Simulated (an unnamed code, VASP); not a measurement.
**Two plane-wave programs on ScHO2**

File INCAR:

```
SYSTEM = ScHO2
ALGO = Normal ; EDIFF = 1E-6
ENCUT = 520 ; GGA = PS
ISIF = 2 ; ISMEAR = 0
LASPH = .True. ; LCHARG = .False.
LREAL = .False. ; LWAVE = .False.
NBANDS = 20 ; NELM = 60
PREC = Accurate ; SIGMA = 0.02
```

KPOINTS

```
k-points
0
Gamma
  9 9 9
  0 0 0
```

Contents of POSCAR:

```
ScHO2
1.0
    1.6165890435      0.9333381194      4.5309241552
   -1.6165890435      0.9333381194      4.5309241552
    0.0000000000     -1.8666762389      4.5309241552
Sc H O
1 1 2
Direct
    0.0110352763      0.0110352763      0.0110352763
    0.5000000000      0.5000000000      0.5000000000
    0.5897010000      0.5897010000      0.5897010000
    0.4102990000      0.4102990000      0.4102990000
```

Input for the unnamed code:

```yaml
crystal:
  lattice:
    - [1.6165890435, 0.9333381194, 4.5309241552]
    - [-1.6165890435, 0.9333381194, 4.5309241552]
    - [0.0, -1.8666762389, 4.5309241552]
  atoms:
    - { symbol: Sc, position: [0.0110352763, 0.0110352763, 0.0110352763] }
    - { symbol: H, position: [0.5, 0.5, 0.5] }
    - { symbol: O, position: [0.589701, 0.589701, 0.589701] }
    - { symbol: O, position: [0.410299, 0.410299, 0.410299] }
basis:
  ecutwfc: 420
kpoints:
  mp_grid: { grid: [9, 9, 9] }
hamiltonian:
  xc: pbesol
scf:
  occupations: { method: gaussian, width: 0.02 }
output:
  forces: true
  stress: true
  eigenvalues: true
```

Change from the starting cell: one atom moved.

Alike in both runs: task single point; functional PBEsol; k mesh 9 × 9 × 9; occupations gaussian, width 0.02 eV; no spin polarisation.

|  | VASP | unnamed code |
| --- | --- | --- |
| version | VASP 6.6.1 | unnamed code |
| potentials or method | VASP PAW PBE potentials, release 64 (Sc_sv, H, O) | scalar-relativistic, plane waves, PAW |
| plane-wave cutoff (eV) | 520 | 420 |
| valence electrons in the cell | 24 | 24 |

|  | VASP | unnamed code | unnamed code less VASP |
| --- | --- | --- | --- |
| gap on the k mesh at the Fermi level (eV) | 3.92 | 3.95 | +0.025 |
| least direct gap on the mesh (eV) | 4.39 | 4.41 | +0.020 |
| pressure (GPa) | -3.9 | -4.6 | -0.71 |
| largest component of the traceless stress (GPa) | 2.13 | 2.07 | -0.068 |
| rms of the force components (eV/Å) | 0.731 | 0.727 | -0.0036 |

Atom by atom the forces differ by 0.020 eV/Å (rms over components).

Caveats: the PAW data sets were made with another functional, which shifts forces and pressure a little (VASP); an odd mesh through Γ misses points on the zone boundary, where band edges often lie.
